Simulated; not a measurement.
# Barrier of one jump, N in TiC

The calculation used an electronic-structure code, DFT PBE, scalar-relativistic, plane waves, PAW. Settings: 420 eV cutoff, 5×5×5 k-mesh, Gaussian smearing of 0.10 eV, no spin polarisation.

Host crystal, relaxed:

```yaml
crystal:
  lattice:
    - [0.00000, 2.16639, 2.16639]
    - [2.16639, 0.00000, 2.16639]
    - [2.16639, 2.16639, 0.00000]
  atoms:
    - { symbol: Ti, position: [0.00000, 0.00000, 0.00000] }
    - { symbol: C, position: [0.50000, 0.50000, 0.50000] }
```

In a supercell of 16 host sites, N trades places with a neighbouring C vacancy, moving 3.06 Å between the relaxed ends. Climbing-image nudged elastic band at fixed cell with images 0 (start) to 4 (end), the path measured over all atoms, converged to 0.05 eV/Å; the order of the saddle wasn't checked, and the small cell leaves errors of about a tenth of an eV.

Supercell rows in host cell vectors: 0 -2 2; 0 0 2; -2 0 2. N was set at (0.500, 0.500, 0.500) of the host cell.

At the relaxed start N has 4 Ti at 2.16 Å, 2 Ti at 2.17 Å.

A cell with an odd number of electrons and no spin polarisation is a metal by construction and may be lower with spin.

(1) How high is the barrier, and where does the atom pass?

Results:

(1) 4.12 eV at image 2, where N has 2 Ti at 1.78 Å.

Cost: 1 run of about 22 core-minutes, on Arm Neoverse V2 (shared hosts).